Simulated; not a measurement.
## B2O: computed properties

All numbers below come from DFT PBE, scalar-relativistic, plane waves, PAW.

Plane waves to 420 eV, a k mesh through Γ of 18×18×4 on the computed 6-atom cell and Gaussian smearing (0.10 eV); no spin polarisation.

The structure is relaxed at this level of theory with its symmetry kept. Whether it is the stable form of this composition wasn't checked.

```xyz
6
Lattice="2.5648 0.0000 0.0000 -1.2824 2.2211 0.0000 0.0000 0.0000 11.4596" Properties=species:S:1:pos:R:3 pbc="T T T"
B     0.0000    0.0000    4.8565
B     0.0000    0.0000    6.6031
B     1.2824    0.7404    0.2644
B     0.0000    1.4808   11.1952
O     1.2824    0.7404    4.3018
O     0.0000    1.4808    7.1578
```

Task: Formation energy from the elements' standard states (uncorrected)?

Result: -0.470 eV/atom.

Task: Density of states at the Fermi level?

Result: 0.94 states/eV per cell.

Task: Löwdin character within 0.5 eV of the Fermi level?

Result: B 2p 88 %, B 2s 11 %.

Task: Bader charges (e)?

Result: B (2 in the cell) 1.52, B (2 in the cell) 0.00, O (2 in the cell) -1.53.

Each cell of B2O holds layers, and where no dispersion correction was added their binding is poorly described. Spin polarisation was left out, and a magnetic state may lie lower.

Run times: 8 of the runs behind this (inputs of 2 to 12 atoms) took 0.82 to 89 s of wall time each (median 39 s), on 1 to 8 threads of Arm Neoverse V1 or Arm Neoverse V2 (where recorded). For example: PBE cell relaxation, 21 s on one thread; PBE single point, 89 s on one thread. This isn't a like-for-like benchmark. Some hosts were shared, and the program was a development build.
